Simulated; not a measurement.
# Ba3PbO: equilibrium cell

Method: DFT PBE, scalar-relativistic, plane waves, PAW. Each run relaxes cell and atoms to zero pressure from this start:

```yaml
crystal:
  lattice:
    - [5.45900, 0.00000, 0.00000]
    - [0.00000, 5.45900, 0.00000]
    - [0.00000, 0.00000, 5.45900]
  atoms:
    - { symbol: Ba, position: [0.00000, 0.50000, 0.50000] }
    - { symbol: Ba, position: [0.50000, 0.00000, 0.50000] }
    - { symbol: Ba, position: [0.50000, 0.50000, 0.00000] }
    - { symbol: Pb, position: [0.00000, 0.00000, 0.00000] }
    - { symbol: O, position: [0.50000, 0.50000, 0.50000] }
```

* Γ-centred k-mesh: 8×8×8
* occupation rule: Gaussian smearing, 0.1 eV
* spin treatment: unpolarised

Lengths are those of the conventional cell, space group Pm-3m. The stress that the relaxation follows holds a correction for the finite cutoff (Pulay stress).

| cutoff (eV) | a (Å) | volume (Å³/atom) | gap on mesh (eV) |
| --- | --- | --- | --- |
| 250 | 5.535 | 33.92 | metal |
| 300 | 5.512 | 33.50 | metal |
| 350 | 5.517 | 33.58 | metal |
| 520 | 5.519 | 33.62 | metal |

Task: What does 650 give?

Result: It gives:

```json
{"cutoff (eV)": "650", "a (Å)": "5.519", "volume (Å³/atom)": "33.62", "gap on mesh (eV)": "metal"}
```

Timing: 5 timed runs behind this (PBE cell relaxation; inputs of 5 atoms) took 40 to 66 s of wall time each (median 49 s), on one thread (processor not recorded). The program was a development build.
